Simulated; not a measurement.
**Ag: the effect of functional**

The system is Ag.

```xyz
1
Lattice="0.0000 2.0427 2.0427 2.0427 0.0000 2.0427 2.0427 2.0427 0.0000" Properties=species:S:1:pos:R:3 pbc="T T T"
Ag    0.0000    0.0000    0.0000
```

Alike in all runs:

| Item | Value |
| --- | --- |
| Program | unnamed code |
| Task | band structure |
| Potentials or basis | all-electron LAPW, scalar-relativistic |
| Cutoff | 240 eV (chosen from the basis error) |
| Basis error allowed | 0.001 eV/atom |
| k mesh | 11 × 11 × 11 |
| Occupations | fermi-dirac, width 0.05 eV |
| Spin | no spin polarisation |

| functional | pressure (GPa) |
| --- | --- |
| PBEsol | -2.9 |
| LDA | ? |
| r2SCAN | 1.2 |
| PBE | 4.4 |

**Question.** What does the run with functional LDA give?

**Answer.** Pressure -7.6 GPa.

Timing: 4 timed runs behind this needed 3.5 to 4.4 s of wall time each, on one thread of Intel Xeon 6975P-C (Granite Rapids). The hosts were shared, and the program was a development build.
